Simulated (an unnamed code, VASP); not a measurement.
Two plane-wave programs on Sn3Ge

```
Sn Ge
1.0
     0.00000    3.78156    3.78156
     3.78156    0.00000    3.78156
     3.78156    3.78156    0.00000
Sn Ge
3 1
Cartesian
  3.7816 3.7816 3.7816
  5.6723 5.6723 5.6723
  1.8908 1.8908 1.8908
  0.0000 0.0000 0.0000
```

Change from the starting cell: volume scaled by 1.06.

Alike in both runs: task single point; functional PBE; k mesh 6 × 6 × 6; occupations fermi-dirac, width 0.05 eV; no spin polarisation.

|  | VASP | unnamed code |
| --- | --- | --- |
| version | VASP 6.6.1 | unnamed code |
| potentials or method | VASP PAW PBE potentials, release 64 (Sn_d, Ge_d) | unnamed-code PAW |
| plane-wave cutoff (eV) | 520 | 420 |
| valence electrons in the cell | 56 | 56 |

VASP gave:

| Item | Value |
| --- | --- |
| gap on the k mesh at the Fermi level (eV) | none |
| pressure (GPa) | -2.3 |

Question: What did the unnamed code give for the same quantities?

Answer: gap on the k mesh at the Fermi level (eV): none; pressure (GPa): -2.2.

A gap of «none» marks a metal or a gap that the smearing closes. With one functional, cell and mesh, what is left measures potentials, basis and numerics.

Time and hardware:

|  | VASP | unnamed code |
| --- | --- | --- |
| wall time | not given | 2.3 s |
| run on | 1 core | 2 threads |
| processor | Intel Xeon Platinum 8375C (Ice Lake) | Intel Xeon at 2.6 GHz (Ice Lake) |
| launch command | `mpirun -np 1 vasp_std > vasp.out` | `dft run input.yaml --threads 2 --pin off --max-ram 5120MiB --backend cpu --events-out ev --progress --plain --runs-dir out` |

Each run was timed once on a host shared with other jobs, which can slow it. A run may also have computed things that aren't shown. The unnamed code was a development build.
